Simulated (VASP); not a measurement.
Input of a VASP 6.6.1 run:

INCAR

```
PREC = Accurate
ENCUT = 520
EDIFF = 1E-7
ISMEAR = 0
SIGMA = 0.1
LREAL = False
LASPH = True
NELM = 100
ALGO = Normal
ISIF = 2
LWAVE = False
LCHARG = True
GGA = PE
LELF = True
LVHAR = True
NBANDS = 20
```

The input KPOINTS:

```
Automatic mesh
0
Gamma
  6 6 6
```

File POSCAR:

```
ZrRu
1.0
    3.2747688587      0.0000000000      0.0000000000
    0.0000000000      3.2747688587      0.0000000000
    0.0000000000      0.0000000000      3.2747688587
Zr Ru
1 1
Direct
    0.0000000000      0.0000000000      0.0000000000
    0.5000000000      0.5000000000      0.5000000000
```

Potentials or basis: VASP PAW PBE potentials, release 64 (Zr_sv, Ru_pv).

Launch:

```bash
$ cat potpaw_PBE.64/Zr_sv/POTCAR potpaw_PBE.64/Ru_pv/POTCAR > POTCAR
$ mpirun -np 1 vasp_std > vasp.out
```

Problem. What does it give for the band gap on the k mesh?

Solution. None (metal or under the smearing width).

Problem. Estimate the pressure.

Solution. -0.9 GPa.

The PBE single point behind this (2 atoms in its input) needed 11 s on one MPI rank of Intel Xeon Platinum 8259CL (Skylake/Cascade Lake). The host was shared with other jobs.
